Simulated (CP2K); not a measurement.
**ScCu under changes of volume**

One of the cells (17.259 Å³/atom); the others are scaled copies at fixed shape and fractional positions:

```
Cu Sc
1.0
     3.25600    0.00000    0.00000
     0.00000    3.25600    0.00000
     0.00000    0.00000    3.25600
Cu Sc
1 1
Direct
  0.00000 0.00000 0.00000
  0.50000 0.50000 0.50000
```

| Item | Value |
| --- | --- |
| Program | CP2K 2026.2 |
| Functional | PBE |
| Potentials or basis | POTENTIAL_UZH Cu GTH-PBE-q11, Sc GTH-PBE-q11; TZVP-MOLOPT-PBE-GTH basis |
| Density cutoff | 6123 eV |
| k mesh | 8 × 8 × 8 |
| Occupations | fermi-dirac, width 0.05 eV |
| Spin | no spin polarisation |

| volume (Å³/atom) | energy over the lowest point (meV/atom) | pressure (GPa) |
| --- | --- | --- |
| 16.224 | 20.80 | 6.6 |
| 16.569 | 9.24 | 4.2 |
| 16.914 | 2.46 | 2.1 |
| 17.259 | 0.00 | 0.2 |
| 17.604 | ? | ? |
| 17.950 | 6.39 | -3.1 |
| 18.295 | 14.52 | -4.5 |

Q: What does the run at 17.604 Å³/atom give?

A: Energy over the lowest point 1.44 meV/atom; pressure -1.5 GPa.

Worked out: A Birch-Murnaghan fit of order 3 (a polynomial in V^(-2/3)) to the other rows has its minimum at 17.30 Å³/atom with B0 = V·E''(V) = 90 GPa and B' = 4.1. It gives 1.43 meV/atom at 17.604 Å³/atom, against the run's 1.44, and -dE/dV = -1.5 GPa, against -1.5.

Energies are extrapolated to zero smearing.

Caveats: the basis of atomic orbitals isn't converged, which shifts pressures, moduli and gaps.

Run times: 7 timed runs behind this (PBE single point; inputs of 2 atoms) took 78 s to 1.8 min of wall time each (median 85 s), on one thread of Arm Neoverse V2. Launch command: `OMP_NUM_THREADS=1 cp2k.psmp -i sccu_eos.inp -o sccu_eos.out`. The hosts were shared, so the times are rough.
